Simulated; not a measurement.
NaH: the effect of functional

Crystal: NaH.

```
Na H
1.0
     0.00000    2.42362    2.42362
     2.42362    0.00000    2.42362
     2.42362    2.42362    0.00000
Na H
1 1
Direct
  0.00000 0.00000 0.00000
  0.50000 0.50000 0.50000
```

The cell isn't the ideal one: volume scaled by 0.98.

Alike in all runs:

| Quantity | Value |
| --- | --- |
| Program | unnamed code |
| Task | single point |
| Potentials or basis | all-electron LAPW, scalar-relativistic |
| Basis error allowed | 0.001 eV/atom |
| k mesh | 9 × 9 × 9 |
| Occupations | fermi-dirac, width 0.05 eV |
| Spin | no spin polarisation |

```csv
functional,cutoff,gap on the mesh (eV),pressure (GPa)
LDA,153 eV (chosen from the basis error),?,?
PBEsol,153 eV (chosen from the basis error),3.86,-0.8
r2SCAN,155 eV (chosen from the basis error),4.65,-0.8
```

**Question.** What does the run with functional LDA give?

**Answer.** gap on the mesh 3.71 eV; pressure -2.3 GPa.

Caveats: an odd mesh through Γ misses points on the zone boundary, where band edges often lie.

Wall time of the runs with 2 atoms in the input: PBEsol single point, 1.4 s; LDA single point, 1.5 s; r2SCAN single point, 1.8 s. They ran on one thread of Intel Xeon 6975P-C (Granite Rapids). Each time covers all that its run computed. The hosts were shared, so the times are rough. The program was a development build.
